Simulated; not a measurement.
Debugging a relaxation of cell and ions of SnS, space group Pnma (the DFT code, driven from Python).

Script `vcrelax.py`:
```python
# -*- coding: utf-8 -*-
'''Variable-cell relaxation of SnS.'''

import warnings

import dft as az
from ase import Atoms
from ase.data import atomic_numbers
from ase.io import write
from ase.neighborlist import neighbor_list
import matplotlib.pyplot as plt
import numpy as np
from pymatgen.core import Lattice, Structure
from pymatgen.io.ase import AseAtomsAdaptor
import spglib

def edges_and_angles(cell):
    cell = np.asarray(cell)
    a, b, c = np.linalg.norm(cell, axis=1)
    cosines = cell[1] @ cell[2] / (b * c), cell[0] @ cell[2] / (a * c), cell[0] @ cell[1] / (a * b)
    return (a, b, c, *np.degrees(np.arccos(cosines)))

warnings.simplefilter('ignore', az.DeckWarning)

pmg_structure = Structure(
    Lattice([[11.2, 0.0, 0.0], [0.0, 3.987, 0.0], [0.0, 0.0, 4.334]]),
    ['Sn', 'Sn', 'Sn', 'Sn', 'S', 'S', 'S', 'S'],
    [
        [0.1194, 0.25, 0.1198],
        [0.3806, 0.75, 0.6198],
        [0.6194, 0.25, 0.3802],
        [0.8806, 0.75, 0.8802],
        [0.8508, 0.25, 0.4793],
        [0.6492, 0.75, 0.9793],
        [0.3508, 0.25, 0.0207],
        [0.1492, 0.75, 0.5207],
    ],
)
system = az.Crystal.from_ase(AseAtomsAdaptor.get_atoms(pmg_structure))

# a pressure is positive in compression
calc = system.calculation()
calc = calc.functional(az.Functional.PBE).kpoints(2, 6, 6)
calc = calc.occupations('fixed').relax(force_tolerance=0.005, pressure=30)
calc = calc.density()
steps = []


def collect(event):
    if event['event'] == 'relax_step':
        steps.append(event['data'])


done = calc.session().plan().execute(on_event=collect)
rep = done.report
print('step   energy (eV)     max comp. (eV/A)   P (GPa)  SCF')
for s in steps:
    print(f'{s["step"]:4d} {s["lagrangian_ev"]:15.5f} {s["allowed_force_max_ev_ang"]:12.4f} {s["pressure_gpa"]:10.3f} {s["n_scf"]:5d}')

first, last = steps[0], steps[-1]
symbols = [site.symbol for site in done.lattice.sites]
print(f'energy gained {first["lagrangian_ev"] - last["lagrangian_ev"]:.4f} eV in {len(steps) - 1} steps')
for label, vectors in (('before', first['cell_ang']), ('after', done.lattice.cell_ang)):
    print(label, 'a b c (A) {:.4f} {:.4f} {:.4f}  angles {:.2f} {:.2f} {:.2f}'.format(*edges_and_angles(vectors)), f' V = {abs(np.linalg.det(vectors)):.3f} A^3')
print('final stress xx yy zz (GPa, compression positive):', np.round(np.diag(rep['stress_gpa']), 3) + 0.0)

print('atom   start x y z (A)              end x y z (A)')
for symbol, a, b in zip(symbols, first['positions_ang'], last['positions_ang']):
    print(f'{symbol:3s}', ' '.join(f'{v:8.4f}' for v in a), '  ', ' '.join(f'{v:8.4f}' for v in b))

fractions = [site.position_frac for site in done.lattice.sites]
numbers = [atomic_numbers[s] for s in symbols]
for tolerance in (1e-3, 1e-2, 1e-1):
    print(f'space group at {tolerance} A:', spglib.get_spacegroup((done.lattice.cell_ang, fractions, numbers), symprec=tolerance))

relaxed = Atoms(symbols, positions=[site.position_ang for site in done.lattice.sites], cell=done.lattice.cell_ang, pbc=True)
write('relaxed.vasp', relaxed, format='vasp')

final = Atoms(symbols, positions=last['positions_ang'], cell=done.lattice.cell_ang, pbc=True)
i, j, d = neighbor_list('ijd', final, 4.5)
print('neighbours within 1.1 times the shortest distance of each atom (A)')
for atom in range(len(final)):
    near = [m for m in np.argsort(d) if i[m] == atom]
    shell = [m for m in near if d[m] < 1.1 * d[near[0]]]
    print(f'{symbols[atom]}{atom} ({len(shell)}):', ', '.join(f'{symbols[j[m]]} {d[m]:.3f}' for m in shell))

print(f'free energy      {rep["free_energy_ev"]:.5f} eV')
print(f'per atom         {rep["free_energy_ev"] / len(done.lattice.sites):.5f} eV')
print(f'SCF iterations   {rep["n_iterations"]}  (converged: {rep["converged"]})')

field = sum(channel.density_e_per_ang3 for channel in done.density().channels[:2])
fig, ax = plt.subplots(figsize=(4, 3.4))
shown = ax.imshow(np.log10(np.clip(field[:, :, 0].T, 1e-3, None)), origin='lower', extent=(0, 1, 0, 1))
fig.colorbar(shown, label='log10 density (e/A^3)')
ax.set(xlabel='fraction of grid vector 1', ylabel='fraction of grid vector 2')
fig.savefig('density_plane.png', dpi=100)
print(f'plane through the origin: {field[:, :, 0].min():.4f} to {field[:, :, 0].max():.4f} e/A^3')
```

Output of `python vcrelax.py`:
```text
RunWarning: iter 1: σ=0 fill of 40 bands saw a band overlap (occupied 13.6954 eV > unoccupied 13.2479 eV) — on an unconverged iterate often a transient of an unconverged empty band; one that stands [...]
RunWarning: the bands overlap at the fill by count (40 filled at each k-point of a channel): the highest filled level, 14.148016 eV at k-index 19, stands 0.5699 eV over the lowest empty one, [...]
step   energy (eV)     max comp. (eV/A)   P (GPa)  SCF
   1    -27708.65991       0.1011      2.344     6
   2    -27707.56327       0.6776     13.436     6
   3    -27705.29578       0.5387     28.386     6
   4    -27704.55303       0.3530     31.993     5
   5    -27704.65923       0.2714     31.162     5
   6    -27704.63398       0.1663     31.019     5
   7    -27704.87774       0.1034     29.725     5
   8    -27704.79595       0.1264     29.951     5
   9    -27704.79805       0.0130     30.084     8
  10    -27704.81958       0.0073     29.939     4
  11    -27704.81150       0.0003     29.998     4
  12    -27704.80194       0.0007     29.989     5
energy gained -3.8580 eV in 11 steps
before a b c (A) 11.2000 3.9870 4.3340  angles 90.00 90.00 90.00  V = 193.532 A^3
after a b c (A) 10.1066 3.7338 3.7529  angles 90.00 90.00 90.00  V = 141.619 A^3
final stress xx yy zz (GPa, compression positive): [29.99  29.992 29.985]
atom   start x y z (A)              end x y z (A)
Sn    1.3373   0.9968   0.5192      1.1667   0.9334  -0.0001
Sn    4.2627   2.9903   2.6862      3.8866   2.8003   1.8764
Sn    6.9373   0.9968   1.6478      6.2200   0.9334   1.8766
Sn    9.8627   2.9903   3.8148      8.9399   2.8003   3.7530
S     9.5290   0.9968   2.0773      8.7214   0.9334   1.8765
S     7.2710   2.9903   4.2443      6.4386   2.8003   3.7529
S     3.9290   0.9968   0.0897      3.6680   0.9334  -0.0000
S     1.6710   2.9903   2.2567      1.3853   2.8003   1.8764
space group at 0.001 A: Cmcm (63)
space group at 0.01 A: Cmcm (63)
space group at 0.1 A: Cmcm (63)
neighbours within 1.1 times the shortest distance of each atom (A)
Sn0 (5): S 2.501, S 2.656, S 2.656, S 2.656, S 2.656
Sn1 (5): S 2.501, S 2.656, S 2.656, S 2.656, S 2.656
Sn2 (5): S 2.501, S 2.656, S 2.656, S 2.656, S 2.656
Sn3 (5): S 2.501, S 2.656, S 2.656, S 2.656, S 2.656
S4 (5): Sn 2.501, Sn 2.656, Sn 2.656, Sn 2.656, Sn 2.656
S5 (5): Sn 2.501, Sn 2.656, Sn 2.656, Sn 2.656, Sn 2.656
S6 (5): Sn 2.501, Sn 2.656, Sn 2.656, Sn 2.656, Sn 2.656
S7 (5): Sn 2.501, Sn 2.656, Sn 2.656, Sn 2.656, Sn 2.656
free energy      -27704.80194 eV
per atom         -3463.10024 eV
SCF iterations   5  (converged: True)
plane through the origin: -0.0056 to 16.2891 e/A^3
```
(Warnings from the package without file and line, shortened, repeats left out.)

No error stopped it. What is wrong with the input all the same?

The fault: fixed occupations, though the bands overlap at this level of theory. The correction:

The script, `vcrelax.py`:
```python
# -*- coding: utf-8 -*-
'''Variable-cell relaxation of SnS.'''

import warnings

import dft as az
from ase import Atoms
from ase.data import atomic_numbers
from ase.io import write
from ase.neighborlist import neighbor_list
import matplotlib.pyplot as plt
import numpy as np
from pymatgen.core import Lattice, Structure
from pymatgen.io.ase import AseAtomsAdaptor
import spglib

def edges_and_angles(cell):
    cell = np.asarray(cell)
    a, b, c = np.linalg.norm(cell, axis=1)
    cosines = cell[1] @ cell[2] / (b * c), cell[0] @ cell[2] / (a * c), cell[0] @ cell[1] / (a * b)
    return (a, b, c, *np.degrees(np.arccos(cosines)))

warnings.simplefilter('ignore', az.DeckWarning)

pmg_structure = Structure(
    Lattice([[11.2, 0.0, 0.0], [0.0, 3.987, 0.0], [0.0, 0.0, 4.334]]),
    ['Sn', 'Sn', 'Sn', 'Sn', 'S', 'S', 'S', 'S'],
    [
        [0.1194, 0.25, 0.1198],
        [0.3806, 0.75, 0.6198],
        [0.6194, 0.25, 0.3802],
        [0.8806, 0.75, 0.8802],
        [0.8508, 0.25, 0.4793],
        [0.6492, 0.75, 0.9793],
        [0.3508, 0.25, 0.0207],
        [0.1492, 0.75, 0.5207],
    ],
)
system = az.Crystal.from_ase(AseAtomsAdaptor.get_atoms(pmg_structure))

# a pressure is positive in compression
calc = system.calculation()
calc = calc.functional(az.Functional.PBE).kpoints(2, 6, 6)
calc = calc.occupations('fermi_dirac', width=0.1).relax(force_tolerance=0.005, pressure=30)
calc = calc.density()
steps = []


def collect(event):
    if event['event'] == 'relax_step':
        steps.append(event['data'])


done = calc.session().plan().execute(on_event=collect)
rep = done.report
print('step   energy (eV)     max comp. (eV/A)   P (GPa)  SCF')
for s in steps:
    print(f'{s["step"]:4d} {s["lagrangian_ev"]:15.5f} {s["allowed_force_max_ev_ang"]:12.4f} {s["pressure_gpa"]:10.3f} {s["n_scf"]:5d}')

first, last = steps[0], steps[-1]
symbols = [site.symbol for site in done.lattice.sites]
print(f'energy gained {first["lagrangian_ev"] - last["lagrangian_ev"]:.4f} eV in {len(steps) - 1} steps')
for label, vectors in (('before', first['cell_ang']), ('after', done.lattice.cell_ang)):
    print(label, 'a b c (A) {:.4f} {:.4f} {:.4f}  angles {:.2f} {:.2f} {:.2f}'.format(*edges_and_angles(vectors)), f' V = {abs(np.linalg.det(vectors)):.3f} A^3')
print('final stress xx yy zz (GPa, compression positive):', np.round(np.diag(rep['stress_gpa']), 3) + 0.0)

print('atom   start x y z (A)              end x y z (A)')
for symbol, a, b in zip(symbols, first['positions_ang'], last['positions_ang']):
    print(f'{symbol:3s}', ' '.join(f'{v:8.4f}' for v in a), '  ', ' '.join(f'{v:8.4f}' for v in b))

fractions = [site.position_frac for site in done.lattice.sites]
numbers = [atomic_numbers[s] for s in symbols]
for tolerance in (1e-3, 1e-2, 1e-1):
    print(f'space group at {tolerance} A:', spglib.get_spacegroup((done.lattice.cell_ang, fractions, numbers), symprec=tolerance))

relaxed = Atoms(symbols, positions=[site.position_ang for site in done.lattice.sites], cell=done.lattice.cell_ang, pbc=True)
write('relaxed.vasp', relaxed, format='vasp')

final = Atoms(symbols, positions=last['positions_ang'], cell=done.lattice.cell_ang, pbc=True)
i, j, d = neighbor_list('ijd', final, 4.5)
print('neighbours within 1.1 times the shortest distance of each atom (A)')
for atom in range(len(final)):
    near = [m for m in np.argsort(d) if i[m] == atom]
    shell = [m for m in near if d[m] < 1.1 * d[near[0]]]
    print(f'{symbols[atom]}{atom} ({len(shell)}):', ', '.join(f'{symbols[j[m]]} {d[m]:.3f}' for m in shell))

print(f'free energy      {rep["free_energy_ev"]:.5f} eV')
print(f'per atom         {rep["free_energy_ev"] / len(done.lattice.sites):.5f} eV')
print(f'SCF iterations   {rep["n_iterations"]}  (converged: {rep["converged"]})')

field = sum(channel.density_e_per_ang3 for channel in done.density().channels[:2])
fig, ax = plt.subplots(figsize=(4, 3.4))
shown = ax.imshow(np.log10(np.clip(field[:, :, 0].T, 1e-3, None)), origin='lower', extent=(0, 1, 0, 1))
fig.colorbar(shown, label='log10 density (e/A^3)')
ax.set(xlabel='fraction of grid vector 1', ylabel='fraction of grid vector 2')
fig.savefig('density_plane.png', dpi=100)
print(f'plane through the origin: {field[:, :, 0].min():.4f} to {field[:, :, 0].max():.4f} e/A^3')
```

After the fix:

```console
$ python vcrelax.py
step   energy (eV)     max comp. (eV/A)   P (GPa)  SCF
   1    -27708.66024       0.1016      2.342     6
   2    -27707.56645       0.6848     13.379     6
   3    -27705.29166       0.5830     28.131     6
   4    -27704.46974       0.3933     32.702     5
   5    -27704.67509       0.2891     31.258     5
   6    -27704.71456       0.1494     30.539     6
   7    -27704.82144       0.0627     30.023     5
   8    -27704.85840       0.0291     29.902     5
   9    -27704.84104       0.0070     30.044     4
  10    -27704.84710       0.0003     29.997     4
  11    -27704.83740       0.0009     29.987     6
energy gained -3.8228 eV in 10 steps
before a b c (A) 11.2000 3.9870 4.3340  angles 90.00 90.00 90.00  V = 193.532 A^3
after a b c (A) 10.1961 3.6603 3.7896  angles 90.00 90.00 90.00  V = 141.433 A^3
final stress xx yy zz (GPa, compression positive): [29.986 29.99  29.985]
atom   start x y z (A)              end x y z (A)
Sn    1.3373   0.9968   0.5192      1.1765   0.9151  -0.0006
Sn    4.2627   2.9903   2.6862      3.9216   2.7453   1.8943
Sn    6.9373   0.9968   1.6478      6.2746   0.9151   1.8954
Sn    9.8627   2.9903   3.8148      9.0196   2.7453   3.7902
S     9.5290   0.9968   2.0773      8.7884   0.9151   1.8951
S     7.2710   2.9903   4.2443      6.5058   2.7453   3.7899
S     3.9290   0.9968   0.0897      3.6903   0.9151  -0.0003
S     1.6710   2.9903   2.2567      1.4077   2.7453   1.8945
space group at 0.001 A: Pnma (62)
space group at 0.01 A: Cmcm (63)
space group at 0.1 A: Cmcm (63)
neighbours within 1.1 times the shortest distance of each atom (A)
Sn0 (5): S 2.514, S 2.644, S 2.644, S 2.645, S 2.645
Sn1 (5): S 2.514, S 2.644, S 2.644, S 2.645, S 2.645
Sn2 (5): S 2.514, S 2.644, S 2.644, S 2.645, S 2.645
Sn3 (5): S 2.514, S 2.644, S 2.644, S 2.645, S 2.645
S4 (5): Sn 2.514, Sn 2.644, Sn 2.644, Sn 2.645, Sn 2.645
S5 (5): Sn 2.514, Sn 2.644, Sn 2.644, Sn 2.645, Sn 2.645
S6 (5): Sn 2.514, Sn 2.644, Sn 2.644, Sn 2.645, Sn 2.645
S7 (5): Sn 2.514, Sn 2.644, Sn 2.644, Sn 2.645, Sn 2.645
free energy      -27704.83740 eV
per atom         -3463.10468 eV
SCF iterations   6  (converged: True)
plane through the origin: -0.0075 to 16.3018 e/A^3
```

File `relaxed.vasp` afterwards:
```text
Sn S
 1.0000000000000000
    10.1961348376031644    0.0000000000000000    0.0000000000000000
     0.0000000000000000    3.6603355551019092    0.0000000000000000
     0.0000000000000000    0.0000000000000000    3.7896112173076451
 Sn  S
   4   4
Cartesian
  1.1765153316206278  0.9150838887754773 -0.0005530939465545
  3.9215520871809537  2.7452516663264319  1.8942525147072677
  6.2745827504222103  0.9150838887754773  1.8953587026003766
  9.0196195059825381  2.7452516663264319  3.7901643112542001
  8.7884132657155511  0.9150838887754773  1.8950825458724920
  6.5057889906891937  2.7452516663264319  3.7898881545263143
  3.6903458469139703  0.9150838887754773 -0.0002769372186698
  1.4077215718876126  2.7452516663264319  1.8945286714351532
```

Absolute energies stand on the zero of these potentials, so only differences at equal settings mean something. Part of the cell is held or a pressure is applied, so the end point needn't be the zero-pressure lattice. At a fixed pressure a relaxation lowers the enthalpy F + PV, while F alone can rise. The mesh is modest for a metal, so energies can be off by several to tens of meV an atom and pressures by half a GPa or more; differences at equal mesh fare better. Energies along a relaxation are free energies. Rows at an unchanged volume are solved on a plane-wave basis chosen afresh for that cell, so the energy jumps there and such rows are no steps of the walk. The cell relaxed to the group Cmcm; tensors and edges are in the axes of the typed cell. Symmetry holds the cell in this phase, whether or not it is the stable one at this pressure. Grid values close to the nuclei reflect the PAW or pseudopotential construction, not the all-electron fields. The starting cell is as deposited in a crystallographic database; the results hold for this polymorph, which needn't be the stable one. Wall time of the script: 3.3 min on 1 thread of Arm Neoverse V1, with other jobs on the host, peak memory 0.69 GiB.
